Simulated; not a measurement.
CdAg: reading a single point

```
Ag Cd
1.0
     3.37814    0.00000    0.00000
     0.00000    3.37814    0.00000
     0.00000    0.00000    3.37814
Ag Cd
1 1
Direct
  0.00000 0.00000 0.00000
  0.50000 0.50000 0.50000
```

Method: PBE, no spin polarisation; PAW, plane waves to 420 eV, 10×10×10 Γ-centred mesh, fermi-dirac occupations (width 0.1 eV), atoms fixed.

(1) How is the charge shared?

(2) What happens at the Fermi level?

(3) What does the stress say?

(4) Is it stable against the elements?

(5) Describe some of the short contacts.

Origin: a database entry at a rescaled volume.

Answers

(1) Bader charges in e: Cd +0.23, Ag -0.23. In the mean Cd gives up most and Ag takes most.

(2) It is a metal, with about 0.54 states/eV a cell as the mean within 0.25 eV of the Fermi level.

(3) The pressure is 0.5 GPa (compression positive), so with the atoms held at these fractions the cell would first expand.

(4) -0.06 eV an atom against the elements' usual phases (free molecules for gases, crystals otherwise, with no correction for O₂ or N₂), so it is bound against them; other compounds may still compete. Relaxing would lower it.

(5) Ag–Cd at 2.93 Å: least valence density 0.20 e/Å³ and ELF 0.18 there. Ag–Ag at 3.38 Å: least valence density 0.12 e/Å³ and ELF 0.17 there. Cd–Cd at 3.38 Å: least valence density 0.12 e/Å³ and ELF 0.20 there. These are pseudo-fields; inside the PAW spheres they differ from the all-electron ones.

Cost: the run behind this (2 atoms in its input) took 11 s of wall time on one thread (processor not recorded). The program was a development build.
